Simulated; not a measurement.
LaBi:

```
CELL_PARAMETERS angstrom
0.00000 3.28250 3.28250
3.28250 0.00000 3.28250
3.28250 3.28250 0.00000
ATOMIC_POSITIONS crystal
Bi 0.50000 0.50000 0.50000
La 0.00000 0.00000 0.00000
```

Base run:

```yaml
Program: an electronic-structure code
Functional: PBEsol
Potentials_or_basis: built-in PAW
Cutoff: "420 eV (not typed: the program's choice for these potentials)"
k_mesh: 5 × 5 × 5
Occupations: fermi-dirac, width 0.05 eV
Spin: spin-orbit coupling, no magnetisation
```

Its results: band gap on the k mesh none (metal or under the smearing width); pressure -0.5 GPa.

Question: The run is repeated on the same cell with these changes: functional from PBEsol to r2SCAN; cutoff from 420 eV (not typed: the program's choice for these potentials) to 500 eV (not typed: the program's choice for these potentials). What comes out?

Answer: Band gap on the k mesh none (metal or under the smearing width); pressure 2.0 GPa.

Caveats: the PAW data sets come from PBE, with cores solved anew for the run's functional, which leaves a small shift of forces and pressure; the magnetic or orbital state may not be the lowest (some runs).

Wall times with 2 atoms in the input: PBEsol band structure with spin-orbit coupling, 53 s; r2SCAN band structure with spin-orbit coupling, 86 s. They ran on 2 threads of Arm Neoverse V1. The times give a sense of scale, and aren't a controlled comparison. The hosts were shared, and the program was a development build.
